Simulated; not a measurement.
## AlIr: the effect of target pressure

Crystal: AlIr.

```xyz
2
Lattice="2.9946 0.0000 0.0000 0.0000 2.9946 0.0000 0.0000 0.0000 2.9946" Properties=species:S:1:pos:R:3 pbc="T T T"
Ir    1.4973    1.4973    1.4973
Al    0.0000    0.0000    0.0000
```

The cell comes from a database or a generator and needn't be the stable form of this composition.

Alike in all runs:

```yaml
Program: an electronic-structure code
Task: relaxation of cell and atoms
Functional: PBE
Potentials_or_basis: built-in PAW
Cutoff: "420 eV (not typed: the program's choice for these potentials)"
k_mesh: 9 × 9 × 9
Occupations: fermi-dirac, width 0.05 eV
Spin: no spin polarisation
```

Each run relaxes the cell or the atoms first.

```tsv
target pressure	target pressure	relaxed volume (Å³/atom)
0 GPa	-	13.70
2 GPa	2 GPa	13.59
5 GPa	5 GPa	13.42
10 GPa	10 GPa	13.17
20 GPa	20 GPa	12.73
30 GPa	30 GPa	?
```

**Question.** What does the run with target pressure 30 GPa give?

**Answer.** Relaxed volume 12.36 Å³/atom.

Worked out: In Murnaghan's law V^(-B') rises as a straight line in P. The other rows fit best with B' = 4.5, V0 = 13.70 Å³/atom and B0 = 229 GPa, which gives 12.36 Å³/atom at 30 GPa, against the run's 12.36.

Caveats: the plane-wave basis is chosen anew once the cell has moved, so the energies of steps on either side of that aren't comparable.

Timing: 6 timed runs behind this (PBE cell relaxation; inputs of 2 atoms) took 2 to 2.8 s of wall time each (median 2.4 s), on 2 threads of Arm Neoverse V2. Launch command: `dft run input.yaml --threads 2 --pin off --max-ram 5632MiB --backend cpu --events-out ev --progress --plain --runs-dir out`. The hosts were shared, so the times are rough. The program was a development build.
